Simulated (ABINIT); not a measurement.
The system is SnS2.

```
Sn S
1.0
     3.67585    0.00000    0.00000
    -1.83792    3.18338    0.00000
     0.00000    0.00000   12.33895
Sn S
2 4
Direct
  0.66667 0.33333 0.12501
  0.33333 0.66667 0.62501
  0.00000 0.00000 0.50659
  0.00000 0.00000 0.00659
  0.33333 0.66667 0.24340
  0.66667 0.33333 0.74340
```

Measurements of this composition are mostly on another form, of space group No. 164.

Base run:

- Program: ABINIT 10.8.3 (patched build)
- Functional: LDA
- Potentials or basis: JTH PAW LDA v2.0
- Cutoff: 599 eV
- k mesh: 8 × 8 × 3
- Occupations: fermi-dirac, width 0.05 eV
- Spin: no spin polarisation

Its results: band gap on the k mesh 1.21 eV, indirect (least direct gap 1.43 eV); pressure -2.2 GPa; largest force 0.064 eV/Å.

Q: The run is repeated on the same cell with these changes: functional from LDA to PBEsol; potentials or basis from JTH PAW LDA v2.0 to JTH PAW PBE v2.0. What comes out?

A: Band gap on the k mesh 1.32 eV, indirect (least direct gap 1.53 eV); pressure -0.5 GPa; largest force 0.047 eV/Å.

Caveats: spin-orbit coupling is left out, which moves the levels of the heavy elements; the PAW data sets were made with another functional, which shifts forces and pressure a little (some runs); this functional lacks dispersion, which binds the layers, so the pressure and a relaxed spacing across them are unreliable (some runs).

Wall times with 6 atoms in the input: LDA band structure, 19 min; PBEsol band structure, 19 min. They ran on one thread of Arm Neoverse V1. Launch command: `abinit run.abi > log 2>&1`. This isn't a like-for-like benchmark. The hosts were shared, so the times are rough.
